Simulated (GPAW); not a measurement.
ZnS (Wurtzite-2H):

```
Zn S
1.0
     3.81100    0.00000    0.00000
    -1.90550    3.30042    0.00000
     0.00000    0.00000    6.23400
Zn S
2 2
Cartesian
  1.9055 1.1001 3.1170
  0.0000 2.2003 0.0000
  1.9055 1.1001 5.5171
  0.0000 2.2003 2.4001
```

```yaml
Program: GPAW 26.7.0
Task: relaxation of cell and atoms
Functional: PBEint
Potentials_or_basis: PAW data sets generated in the run's folder for this functional
Cutoff: 600 eV
Basis: pw
k_mesh: 6 × 6 × 3
Occupations: fermi-dirac, width 0.05 eV
Spin: no spin polarisation
```

At the start: pressure 0.1 GPa; volume 19.60 Å³/atom.

Question: How do energy, volume and symmetry change on relaxing?

Answer: Over 6 steps the energy falls by 5.3 meV/atom and the volume is 19.58 Å³/atom (-0.1 %); space group P6_3mc (No. 186, to 0.05 Å).

Step by step:
```csv
step,energy change (eV),largest force (eV/Å),pressure (GPa),volume (Å³)
1,0.0000,0.3201,0.15,78.41
2,-0.0060,0.2748,0.09,78.43
3,-0.0201,0.0349,-0.08,78.49
4,-0.0205,0.0147,-0.07,78.47
5,-0.0206,0.0129,-0.06,78.46
6,-0.0213,0.0042,0.08,78.30
```

Final structure:
```
Zn S
1.0
     3.80711    0.00000    0.00000
    -1.90355    3.29705    0.00000
     0.00000    0.00000    6.23803
Zn S
2 2
Direct
  0.66667 0.33333 0.50528
  0.33333 0.66667 0.00528
  0.66667 0.33333 0.87972
  0.33333 0.66667 0.37972
```

Caveat: the real-space grid changes only in steps as the cell moves.

Cost: the PBEint cell relaxation behind this (4 atoms in its input) needed 90 s (wall time) on one thread of Intel Xeon 6975P-C (Granite Rapids). The host was shared with other jobs.
